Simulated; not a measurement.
A plane-wave DFT run (scalar-relativistic PAW potentials unless the input names others): input and command.

```yaml
crystal:
  lattice:
    - [1.4960775535, 0.8637607783, 5.5409161717]
    - [-1.4960775535, 0.8637607783, 5.5409161717]
    - [0.0, -1.7275215566, 5.5409161717]
  atoms:
    - { symbol: Na, position: [0.0, 0.0, 0.0] }
    - { symbol: Ti, position: [0.5, 0.5, 0.5] }
    - { symbol: O, position: [0.7637969045, 0.7637969045, 0.7637969045] }
    - { symbol: O, position: [0.2362030955, 0.2362030955, 0.2362030955] }
basis:
  ecutwfc: 420
  precision: f64
  xc_grid: 4
kpoints:
  mp_grid: { grid: [18, 18, 18] }
hamiltonian:
  xc: pbe
scf:
  occupations: { method: gaussian, width: 0.1 }
  eigensolver: { kind: davidson }
  algorithm: density_mixing
output:
  forces: true
  eigenvalues: true
  stress: true
```

```bash
dft run input.yaml --threads 1 --pin off --max-ram 2560MiB --backend cpu --events-out ev --progress --plain --runs-dir out
```

Abridged log:
```
Basis set: ecut = 420 eV, 799 PW (Γ), FFT grids on a1−a3, a2−a3, a3, exchange–correlation on 80×80×160 points (64 copies of the dense FFT grid, shifted against one another)
Bands: 21, of which v1, the nominal top of the filled ones, is band 17 counted from 1 (16 counted from 0)
Symmetry: 12 space group operations
k-points: 580 of 5832
SCF iter   1: F=—  HF=-5125.773350 eV  |F-HF|=—  |Δ(HF+E_count)|=         —  Δρ=3.04e-3  dr2=3.62e-3  ethr=1.77e-3  ⟨swp⟩=5.0  Hψ=46410  notcnv=0
SCF iter   2: F=—  HF=-5125.773510 eV  |F-HF|=—  |Δ(HF+E_count)|=   1.60e-4  Δρ=1.92e-3  dr2=1.29e-3  ethr=1.10e-5  ⟨swp⟩=3.5  Hψ=30764  notcnv=0
SCF iter   3: F=—  HF=-5125.773150 eV  |F-HF|=—  |Δ(HF+E_count)|=   3.60e-4  Δρ=3.49e-4  dr2=5.12e-5  ethr=1.56e-7  ⟨swp⟩=3.0  Hψ=50233  notcnv=0
SCF iter   4: F=—  HF=-5125.773144 eV  |F-HF|=—  |Δ(HF+E_count)|=   5.55e-6  Δρ=1.11e-4  dr2=5.86e-6  ethr=1.55e-7  ⟨swp⟩=3.0  Hψ=26037  notcnv=0
SCF iter   5: F=—  HF=-5125.773145 eV  |F-HF|=—  |Δ(HF+E_count)|=   7.59e-7  Δρ=3.15e-5  dr2=3.96e-7  ethr=1.78e-8  ⟨swp⟩=3.0  Hψ=23892  notcnv=0
SCF iter   6: F=-5125.773145 eV  HF=-5125.773145 eV  |F-HF|=4.17e-9  |Δ(HF+E_count)|=   3.31e-8  Δρ=7.14e-6  dr2=9.67e-9  ethr=1.20e-9  ⟨swp⟩=4.0  Hψ=30600  notcnv=0
SCF 1 converged in 6 iterations: F = -5125.773145 eV  dr2 = 9.67e-9
  Residual-converged pass: ⟨swp⟩=3.0  Hψ=27034  notcnv=0  max |occ|·‖R‖ = 6.6e-6 eV (tolerance 6.7e-6 eV) dr2=1.00e-8  dr2_onsite=4.26e-9  max |Δocc| = 1.7e-8
SCF converged after 6 iterations
Free energy (F): -5125.773145 eV
Harris-Foulkes:  -5125.773145 eV  (|F-HF|=4.17e-9)
Internal energy: -5125.762554 eV  (E = F + TS)
E sigma→0 (E₀):  -5125.767849 eV
Entropy (-TS):   -0.010591 eV (-2.648 meV/atom)
Fermi energy:    11.632081 eV
--- Forces (eV/Å), atoms counted from 1 ---
  atom   1  Na     0.00000000     0.00000000     0.00000000
  atom   2  Ti     0.00000000     0.00000000     0.00000000
  atom   3  O      0.00000000     0.00000000    -0.00049277
  atom   4  O      0.00000000     0.00000000     0.00049277
--- Stress (GPa, compression-positive) ---
        0.010576       0.000000       0.000000
        0.000000       0.010576       0.000000
        0.000000       0.000000       0.014978
  P = ⅓ Tr σ = 0.0120 GPa (0.120 kbar)
```

Apart from outputs and empty bands, the input differs from a reference run on usual settings in scf.eigensolver.kind: not typed → "davidson"; basis.precision: not typed → "f64"; scf.algorithm: not typed → "density_mixing"; basis.xc_grid: not typed → 4. The reference, at the same geometry, gave pressure 0.01 GPa, largest force 0.001 eV/Å, no gap on the mesh. This run converged in 6 SCF iterations with an energy at zero smearing 0.01 meV/atom below the reference's, pressure 0.01 GPa, largest force 0.000 eV/Å, no gap on the mesh.

The run took 27 s on 1 thread of Arm Neoverse V2 (shared host), peak memory 0.58 GiB.